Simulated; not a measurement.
# Ti3Sn (Pm-3m): equation of state

How stiff is Ti3Sn in PBEsol, and what volume does it want? The cell is scaled to several volumes.

All numbers are computed with an electronic-structure code; they aren't measurements. Logs are shortened: lines on timing, memory, paths and dates and some standing lists are left out, and cuts for length are marked.

### Step 1. Starting point

The structure is cubic, space group Pm-3m (No. 221). Conventional cell: a = 4.157 Å, b = 4.157 Å, c = 4.157 Å, α = 90.00°, β = 90.00°, γ = 90.00°. Sn (site symmetry m-3m) is surrounded by 12 Ti at 2.94 Å. Ti (site symmetry 4/mmm) has 4 Sn at 2.94 Å and 8 Ti at 2.94 Å as nearest neighbours.

Measurements of this composition are mostly on another form, of space group No. 194.

### Step 2. Equation of state, PBEsol

Potentials or basis: all-electron LAPW, scalar-relativistic.

No new run: the results of the series are fitted here.

What came out:

| Property | Result |
| --- | --- |
| Equilibrium volume | 17.40 Å³/atom |
| Bulk modulus | 123 GPa |
| Pressure derivative of the bulk modulus | 4.0 |

Energy against volume, from the lowest point:
```tsv
volume (Å³/atom)	energy (meV/atom)
16.881	5.64
17.240	0.00
17.599	0.34
17.958	6.07
18.317	16.67
18.676	31.67
19.035	50.62
```

Time and hardware: the PBEsol equation of state behind this (4 atoms in its input) needed 55 s of wall time on 2 threads of Arm Neoverse V2. The host was shared with other jobs. The program was a development build.
